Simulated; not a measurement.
## Si with Sb replacing Si: Gradients around a point defect

Defect: Sb replacing Si, cell charge +1, 54 atoms; a supercell of Si (diamond type, Fd-3m) built from a structure deposited in the COD, with the ions relaxed around the defect (PBE).

Space group F-43m (No. 216); a = 16.2921 Å.

| site | Wyckoff | site symmetry | x | y | z |
| --- | --- | --- | --- | --- | --- |
| Sb | 4a | -43m | 0.0000 | 0.0000 | 0.0000 |
| Si2 | 48h | ..m | 0.1682 | 0.0012 | 0.1682 |
| Si5 | 16e | .3m | 0.3336 | 0.8336 | 0.1664 |
| Si9 | 16e | .3m | 0.6668 | 0.6668 | 0.3332 |
| Si15 | 24f | 2.mm | 0.5000 | 0.6662 | 0.5000 |
| Si28 | 16e | .3m | 0.0902 | 0.9098 | 0.0902 |
| Si29 | 24g | 2.mm | 0.2500 | 0.9162 | 0.2500 |
| Si33 | 48h | ..m | 0.5831 | 0.7493 | 0.4169 |
| Si41 | 16e | .3m | 0.4167 | 0.5833 | 0.4167 |
| Si54 | 4c | -43m | 0.7500 | 0.2500 | 0.7500 |

One atom of each set is listed; the run and its k-mesh use a cell of 54 atoms with edges of 11.52, 11.52, 11.52 Å.

Computed with an electronic-structure code: DFT, PBE, plane waves and PAW (field gradients read without the response of the frozen cores, which leaves them typically 4 to 6 % off), scalar-relativistic, 420 eV cutoff, Γ-centred 3×3×3 k-points, Fermi–Dirac smearing 0.01 eV, cell charge +1.

C_Q = eQV_zz/h, which is 24.18 MHz for Q = 1 b and V_zz = 10²¹ V/m²; η = (V_xx − V_yy)/V_zz.

Moments used: Q(121Sb) = -543.0 mb. A dash for C_Q marks nuclei without such a moment.

(1) What gradients do the nuclei at and around the defect feel?

## Answers

(1) The run is not spin-polarised.

```json
{"site": "Sb", "atoms alike": "1", "distance (Å)": "0.00", "to the next image (Å)": "11.52", "V_zz (10²¹ V/m²)": "0.00", "η": "–", "C_Q (MHz)": "0"}
{"site": "Si28", "atoms alike": "4", "distance (Å)": "2.55", "to the next image (Å)": "9.56", "V_zz (10²¹ V/m²)": "4.09", "η": "0.00", "C_Q (MHz)": "–"}
{"site": "Si2", "atoms alike": "12", "distance (Å)": "3.88", "to the next image (Å)": "7.64", "V_zz (10²¹ V/m²)": "0.52", "η": "0.38", "C_Q (MHz)": "–"}
{"site": "Si33", "atoms alike": "12", "distance (Å)": "4.51", "to the next image (Å)": "8.03", "V_zz (10²¹ V/m²)": "-0.28", "η": "0.32", "C_Q (MHz)": "–"}
{"site": "Si15", "atoms alike": "6", "distance (Å)": "5.44", "to the next image (Å)": "8.58", "V_zz (10²¹ V/m²)": "-0.12", "η": "0.61", "C_Q (MHz)": "–"}
{"site": "Si29", "atoms alike": "6", "distance (Å)": "5.92", "to the next image (Å)": "5.92", "V_zz (10²¹ V/m²)": "0.017", "η": "0.42", "C_Q (MHz)": "–"}
{"site": "Si9", "atoms alike": "4", "distance (Å)": "6.65", "to the next image (Å)": "6.65", "V_zz (10²¹ V/m²)": "-0.13", "η": "0.00", "C_Q (MHz)": "–"}
{"site": "Si5", "atoms alike": "4", "distance (Å)": "6.65", "to the next image (Å)": "6.65", "V_zz (10²¹ V/m²)": "-0.16", "η": "0.00", "C_Q (MHz)": "–"}
{"site": "Si54", "atoms alike": "1", "distance (Å)": "7.05", "to the next image (Å)": "7.05", "V_zz (10²¹ V/m²)": "0.00", "η": "–", "C_Q (MHz)": "–"}
{"site": "Si41", "atoms alike": "4", "distance (Å)": "7.06", "to the next image (Å)": "7.06", "V_zz (10²¹ V/m²)": "0.012", "η": "0.00", "C_Q (MHz)": "–"}
```

In the pure host every site is cubic and has no gradient, so all of these come from the defect and its images; values under about 0.05 can also be noise of the relaxation.

The impurity has 4 Si at 2.55 Å.

The defect repeats with the cell of 54 atoms, so it feels its images. Si29, Si9, Si5, Si54 and Si41 lie about as near to a second image as to the first, so V_zz and η there (zeros too) aren't those beside a lone defect. The relaxation keeps the site symmetry -43m of the start, so the impurity can't leave its site; a start off the site could end lower. A uniform background compensates the cell's charge. Without spin–orbit coupling (the program notes it for Sb) the gradients can shift by some per cent, and by up to a factor of two as the program warns. With a gap of 0.6 eV on this mesh, small gradients can still move by 0.1 × 10²¹ V/m² or more as the k-mesh gets denser.

Cost: the run behind this (54 atoms in its input) took 71 s (wall time) on 4 threads of Intel Xeon Platinum 8175M (Skylake/Cascade Lake), with a peak memory of 3.7 GiB. The command was `dft run input.yaml --threads 4 --pin off --max-ram 8192MiB --backend cpu --events-out ev --progress --plain --runs-dir out`. The machine was shared, so the time is rough. The program was a development build.
